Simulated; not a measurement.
**Varying the input for MgSc**

The reference input for the program (plane-wave DFT with PAW):

```yaml
crystal:
  lattice:
    - [3.59645124, 0.0, 0.0]
    - [0.0, 3.59645124, 0.0]
    - [0.0, 0.0, 3.59645124]
  atoms:
    - { symbol: Mg, position: [0.0, 0.0, 0.0] }
    - { symbol: Sc, position: [0.5, 0.5, 0.5] }
basis:
  ecutwfc: 420
kpoints:
  mp_grid: { grid: [4, 4, 4] }
hamiltonian:
  xc: pbe
scf:
  occupations: { method: gaussian, width: 0.1 }
output:
  forces: true
  stress: true
  eigenvalues: true
```

Command:

```bash
dft run input.yaml --threads 1 --pin off --max-ram 1331MiB --backend cpu --events-out ev --progress --plain --runs-dir out
```

The run converges in 6 SCF iterations on 10 irreducible k-points: pressure 0.37 GPa, no gap.

Settings here are deliberately varied, not converged. Each trial's input is given as a difference from the reference's; energies are extrapolated to zero smearing where there is one, and pressure is positive in compression. Charged cells sit in a uniform background, and their pressures hang on that convention.

Trial 1:

```diff
 crystal:
   atoms:
-    - { symbol: Mg, position: [0.0, 0.0, 0.0] }
-    - { symbol: Sc, position: [0.5, 0.5, 0.5] }
+    - { symbol: Mg, position: [0.569, 0.383, 0.986] }
+    - { symbol: Sc, position: [1.069, 0.883, 1.486] }
 kpoints:
-  mp_grid: { grid: [4, 4, 4] }
+  mp_grid: { grid: [2, 2, 2], shift: [0.38, 0.23, 0.3] }
 scf:
-  occupations: { method: gaussian, width: 0.1 }
+  occupations: { method: fixed }
+  eigensolver: { real_solve: false }
+  max_iter: 50
+dielectric:
+  field_mesh: kpoints
```

What does the program give?

The program refuses the input:

```text
Error: dielectric: with output.stress: true / relax.cell: / md.ensemble: npt_langevin / elastic: — a dielectric run assembles no stress — the request is not carried onto its reference SCF, so the run would end without the tensor the deck asked for; drop the stress request and compute the stress in a separate scf run of the same crystal
```

Next try, with these keys changed back:

```diff
-dielectric:
-  field_mesh: kpoints
```

The program refuses the input:

```text
Error: inconsistent input (scf.occupations.method, magnetization): a σ = 0 step fill (method: fixed, or a smearing width below the step floor) cannot realise an odd electron count (21) without a locked total moment — the per-k integer fill puts the same N_el/2 bands in each spin channel …
```

Next try, with these keys changed back:

```diff
 scf:
-  occupations: { method: fixed }
+  occupations: { method: gaussian, width: 0.1 }
```

The run converges in 6 SCF iterations on 8 irreducible k-points: energy 15.2 meV per atom above the reference, pressure 0.53 GPa, no gap. It warns that the mesh lowers the symmetry.

Trial 2:

```diff
 basis:
+  precision: f64
 scf:
+  max_iter: 100
```

How does this run end?

The run converges in 6 SCF iterations on 10 irreducible k-points: the reference's energy to 0.01 meV per atom, pressure 0.37 GPa, no gap.

Trial 3:

```diff
 hamiltonian:
-  xc: pbe
+  xc: blyp
 scf:
+  convergence: { dr2_threshold: "1e-13 eV" }
```

What happens?

The run converges in 9 SCF iterations on 10 irreducible k-points: pressure 1.00 GPa, no gap.

Trial 4:

```diff
 basis:
-  ecutwfc: 420
+  ecutwfc: 350
```

What happens?

The run converges in 6 SCF iterations on 10 irreducible k-points: energy 1.00 meV per atom above the reference, pressure 0.37 GPa, no gap. It warns that the cutoff lies under the recommended one, 420 eV for these potentials.

Trial 5:

```diff
+total_charge: -0.5
 hamiltonian:
+  hubbard: { sites: [{ species: Sc, l: d, u_eff: 4.4 }] }
 scf:
+  mixing: { preconditioner: none }
+  max_iter: 99
```

What happens?

The run converges in 11 SCF iterations on 10 irreducible k-points: pressure -2.53 GPa (with the neutralising background of the charged cell), no gap. It warns that the count of filled bands differs between k-points. Under a U the state reached may not be the lowest.

Trial 6:

```diff
 kpoints:
-  mp_grid: { grid: [4, 4, 4] }
+  mp_grid: { grid: [2, 3, 3] }
+relax:
+  adjacent_minimum: "off"
+  f_tol: 0.04
+  max_steps: 10
```

What does the program give?

The relaxation ends after 1 step and 6 SCF iterations, 0.00 meV per atom in free energy under its start, at 23.26 Å³/atom: energy 152 meV per atom below the reference, pressure -0.70 GPa, no gap. It warns that the SCF threshold is loose for the stress; that the mesh lowers the symmetry.

Trial 7 (origin moved):

```diff
 crystal:
   atoms:
-    - { symbol: Mg, position: [0.0, 0.0, 0.0] }
-    - { symbol: Sc, position: [0.5, 0.5, 0.5] }
+    - { symbol: Mg, position: [0.395, 0.128, 0.842] }
+    - { symbol: Sc, position: [0.895, 0.628, 1.342] }
 basis:
-  ecutwfc: 420
+  ecutwfc: "27 Ry"
 kpoints:
-  mp_grid: { grid: [4, 4, 4] }
+  mp_grid: { grid: [2, 4, 2] }
 scf:
+  mixing: { ndim: 20 }
+  initial_density: { chi_scale: 0, normalization: atom }
+  max_iter: 58
```

What does the program give?

The run converges in 9 SCF iterations on 9 irreducible k-points: energy 131 meV per atom below the reference, pressure -0.01 GPa, no gap. It warns that the cutoff lies under the recommended one, 420 eV for these potentials; that the mesh lowers the symmetry.

Trial 8:

```diff
 crystal:
   atoms:
-    - { symbol: Sc, position: [0.5, 0.5, 0.5] }
+    - { symbol: Sc, position: [0.5, 0.5, 0.5], spin: 0.1 }
 basis:
+  xc_grid: 3
 kpoints:
-  mp_grid: { grid: [4, 4, 4] }
+  mp_grid: { grid: [1, 1, 1], shift: [0.5, 0.5, 0] }
 scf:
+  lower_state_search: "off"
 output:
+  populations: true
+magnetization:
+  spin_polarized: true
+  magnetic_field: 100
```

What happens?

The run converges in 15 SCF iterations on 1 irreducible k-point: pressure 3.76 GPa, gap on the sampled k-points 1.81 eV (the reference is a metal, so it comes from the sampling or the changed settings), cell moment 3.00 μB (in the typed magnetic field).

Trial 9:

```diff
 crystal:
   atoms:
-    - { symbol: Mg, position: [0.0, 0.0, 0.0] }
-    - { symbol: Sc, position: [0.5, 0.5, 0.5] }
+    - { symbol: Mg, position: [-0.0410165761, 0.0560183514, 0.0190356563] }
+    - { symbol: Sc, position: [0.5177941279, 0.50014624, 0.4882721859] }
 kpoints:
-  mp_grid: { grid: [4, 4, 4] }
+  mp_grid: { grid: [1, 2, 3] }
 scf:
+  convergence: { dr2_threshold: -1.0e-06 }
+  max_iter: 74
```

What does the program give?

The program refuses the input:

```text
Error: invalid value for `scf.convergence.dr2_threshold`: must be finite and > 0; got -0.000001 eV
```

Next try, with these keys changed back:

```diff
 scf:
-  convergence: { dr2_threshold: -1.0e-06 }
```

The run converges in 7 SCF iterations on 4 irreducible k-points: energy 748 meV per atom below the reference, pressure 0.05 GPa, largest force 1.115 eV/Å, no gap.

Trial 10:

```diff
 hamiltonian:
+  dispersion: d4
 scf:
-  occupations: { method: gaussian, width: 0.1 }
+  occupations: { method: fermi_dirac, width: 0.082 }
+relax:
+  adjacent_minimum: "off"
+  f_tol: 0.01
+  max_steps: 10
```

What does the program give?

The relaxation ends after 1 step and 6 SCF iterations, 0.00 meV per atom in free energy under its start, at 23.26 Å³/atom: pressure -0.99 GPa, no gap. It warns that the SCF threshold is loose for the stress.

Wall times with 2 atoms in the input, where recorded: PBE single point (7 runs), 1.2 to 1.8 s each; BLYP single point, 1.7 s; PBE relaxation, 1.8 s; PBE+D4 relaxation, 2.4 s; PBE+U single point, 3.7 s. They ran on one thread (processor not recorded). Each time covers all that its run computed. The program was a development build.
